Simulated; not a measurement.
## Stress against strain in ZnPt$_{3}$

```xyz
4
Lattice="3.8930 0.0000 0.0000 0.0000 3.8930 0.0000 0.0000 0.0000 3.8930" Properties=species:S:1:pos:R:3 pbc="T T T"
Zn    0.0000    0.0000    0.0000
Pt    0.0000    1.9465    1.9465
Pt    1.9465    0.0000    1.9465
Pt    1.9465    1.9465    0.0000
```

Atoms are numbered in the order listed.

The geometry is COD entry 1522607, unchecked; take it as a test cell.

Spin–orbit coupling is left out, though it moves levels of the heavy atoms by tenths of an eV or more.

Method: DFT, PBEsol, all-electron LAPW, scalar-relativistic.

Sampling and basis: a Γ-centred 9×9×9 k mesh, Fermi–Dirac smearing of 0.03 eV, basis error target 1 meV/atom, no spin polarisation.

The strain is applied along the Cartesian axes of the cell as listed (the other components stay zero). Fractional coordinates are held (clamped ions).

σ is the change of stress from the unstrained cell, whose pressure is -3.42 GPa (positive in compression); in σ tension is positive, so slopes are stress–strain coefficients at that pressure. In a metal the k mesh adds noise.

Only quantities that a quadratic follows smoothly over the whole series are listed; rougher ones are left out.

```tsv
εzz	σzz (GPa)	σxx (GPa)
-0.0200	-6.17	-4.27
-0.0100	-2.95	-2.07
0.0000	0.00	0.00
0.0200	5.42	3.66
```

Q: Fit the series and read off the stiffness at zero strain.

A: Least-squares fits y = p0 + p1 x + p2 x² to the rows give σzz (GPa): p1 = 289, p2 = -970; σxx (GPa): p1 = 198, p2 = -750. So C11 = 289 GPa and C12 = 198 GPa, which gives B = (C11 + 2 C12)/3 = 228 GPa.

Q: One run, at εzz = 0.0100, is withheld. Predict its row.

A: The fits give 2.81, 1.90; the run gave 2.77, 1.92.

Cost: 5 timed runs behind this (inputs of 4 atoms) took 2.7 to 4.4 min of wall time each (median 4.3 min), on one thread of Arm Neoverse V1 or Arm Neoverse V2. Launch command: `dft run input.yaml --threads 1 --pin off --max-ram 4096MiB --backend cpu --events-out ev --progress --plain --runs-dir out`. The hosts were shared with other jobs. The program was a development build.
